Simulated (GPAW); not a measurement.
Runs of GPAW 26.7.0 on Ti. Symmetry: Fm-3m, No. 225, cubic system. Conventional cell: a = 4.060 Å, b = 4.060 Å, c = 4.060 Å, α = 90.00°, β = 90.00°, γ = 90.00°. Ti (site symmetry m-3m) has 12 Ti at 2.87 Å as nearest neighbours. This isn't the form of Ti at room conditions, which is hcp.

```tsv
task	level	potentials or basis	cell	k mesh	cutoff (eV)	maxiter	optimizer	fmax	max steps	convergence	gap on the mesh (eV)	pressure (GPa)	relaxed volume (Å³/atom)
relaxation of cell and atoms	PBEsol+D3	PAW data sets generated in the run's folder for this functional, pw	relaxed	11 × 11 × 11	600	150	BFGS	0.02 eV/Å	60	density=1e-05 forces=0.0001	none	0.1	15.91
relaxation of cell and atoms	PBEsol	PAW data sets generated in the run's folder for this functional, pw	relaxed	11 × 11 × 11	600	150	BFGS	0.02 eV/Å	60	density=1e-05 forces=0.0001	none	0.0	16.59
single point	LDA	the program's PAW data sets (release 1.2.1) made for this functional, pw	as given	9 × 9 × 9	500	120	-	-	-	default	none	(a)	-
relaxation of cell and atoms	PBEsol+D3(BJ)	PAW data sets generated in the run's folder for this functional, pw	relaxed	11 × 11 × 11	600	150	BFGS	0.02 eV/Å	60	density=1e-05 forces=0.0001	none	0.2	(b)
relaxation of cell and atoms	PBEsol+D4	PAW data sets generated in the run's folder for this functional, pw	relaxed	11 × 11 × 11	600	150	BFGS	0.02 eV/Å	60	density=1e-05 forces=0.0001	none	0.0	16.43
relaxation of cell and atoms	PBEsol+D3(BJ)+ATM	PAW data sets generated in the run's folder for this functional, pw	relaxed	11 × 11 × 11	600	150	BFGS	0.02 eV/Å	60	density=1e-05 forces=0.0001	none	0.1	15.88
```

Alike in all rows: no spin polarisation; smearing fermi-dirac 0.05 eV.

**Question.** Fill in the values left out.

**Answer.** (a) -4.6; (b) 15.71.

Caveats: the real-space grid changes only in steps as the cell moves (some runs); pairwise dispersion overbinds metals, which lowers pressure and volume (some runs); the cutoff is short for stress and forces, so pressures can be off by a GPa or more (some runs).

A gap of «none» marks a metal or a gap under the smearing width.

Cost: 6 timed runs behind this took 5.4 to 26 s of wall time each (median 23 s), on one thread of Arm Neoverse V1 or Arm Neoverse V2. Of these: LDA single point, 5.4 s; PBEsol+D3 cell relaxation, 22 s; PBEsol+D3(BJ) cell relaxation, 23 s; PBEsol cell relaxation, 23 s; PBEsol+D4 cell relaxation, 26 s. The times give a sense of scale, and aren't a controlled comparison. The hosts were shared with other jobs.
